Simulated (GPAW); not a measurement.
Crystal: Li.

```
CELL_PARAMETERS angstrom
-1.75465 1.75465 1.75465
1.75465 -1.75465 1.75465
1.75465 1.75465 -1.75465
ATOMIC_POSITIONS crystal
Li 0.00000 0.00000 0.00000
```

* Program: GPAW 26.7.0
* Task: relaxation of cell and atoms
* Functional: PBE
* Dispersion: D3(BJ)
* Potentials or basis: GPAW PAW data sets (gpaw-data 1.2.1)
* Cutoff: 800 eV
* Basis: pw
* k mesh: 11 × 11 × 11
* Occupations: fermi-dirac, width 0.05 eV
* Spin: no spin polarisation

At the start: pressure -2.0 GPa; volume 21.61 Å³/atom.

Q: Where does the relaxation end?

A: Over 4 steps the energy falls by 21.9 meV/atom and the volume is 18.44 Å³/atom (-14.7 %); space group Im-3m (No. 229, to 0.05 Å).

Step by step:
```
step  energy change (eV)  largest force (eV/Å)  pressure (GPa)  volume (Å³)
   1              0.0000                0.0000           -1.95        21.61
   2             -0.0029                0.0000           -1.85        21.37
   3             -0.0216                0.0000            0.29        18.08
   4             -0.0219                0.0000           -0.03        18.44
```

Final structure:
```
Li
1.0
    -1.66426    1.66426    1.66426
     1.66426   -1.66426    1.66426
     1.66426    1.66426   -1.66426
Li
1
Direct
  0.00000 0.00000 0.00000
```

The cell as given is a measured one (21.61 Å³/atom); PBE+D3(BJ) puts the equilibrium volume -14.7 % from it, thermal expansion not counted.

Caveat: the real-space grid changes only in steps as the cell moves; the volume moved by -15 % from the deposited cell, more than functionals usually miss; pairwise dispersion overbinds metals, which lowers pressure and volume.

Timing: the PBE+D3(BJ) cell relaxation behind this took 17 s (wall time) on one thread of Arm Neoverse V1. The host was shared, so the time is rough.
